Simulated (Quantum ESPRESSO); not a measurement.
# HgS in Quantum ESPRESSO: the effect of target pressure

The system is HgS.

```xyz
2
Lattice="0.0000 2.7908 2.7908 2.7908 0.0000 2.7908 2.7908 2.7908 0.0000" Properties=species:S:1:pos:R:3 pbc="T T T"
Hg    0.0000    0.0000    0.0000
S     2.7908    2.7908    2.7908
```

Measurements of this composition are mostly on another form, of space group No. 152.

Alike in all runs:

```yaml
Program: Quantum ESPRESSO 7.5
Task: relaxation of cell and atoms
Functional: PBEsol
Potentials_or_basis: SSSP 1.3 efficiency PBE
Cutoff: 939 eV
Density_cutoff: 6884 eV
k_mesh: 8 × 8 × 8
Occupations: fermi-dirac, width 0.05 eV
Spin: no spin polarisation
```

Each run relaxes the cell or the atoms first.

Problem. One run gave: relaxed volume 19.74 Å³/atom. Which target pressure did it use?
A. 20 GPa
B. 5 GPa
C. 0 GPa
D. 30 GPa
E. 2 GPa

Solution. E.

| target pressure | relaxed volume (Å³/atom) |
| --- | --- |
| 0 GPa | 20.19 |
| 2 GPa | 19.74 |
| 5 GPa | 19.16 |
| 10 GPa | 18.37 |
| 20 GPa | 17.19 |
| 30 GPa | 16.33 |

Caveats: the potentials were made for another functional, which shifts forces and pressure; the volume moved by over 15 % at a fixed basis, so the end points are rough (some runs).

Timing: 6 timed runs behind this (PBEsol cell relaxation; inputs of 2 atoms) took 3.3 to 4 min of wall time each (median 3.5 min), on one thread of Arm Neoverse V1. Launch command: `OMP_NUM_THREADS=1 pw.x -in pw.in > pw.out`. The hosts were shared with other jobs, which can slow a run.
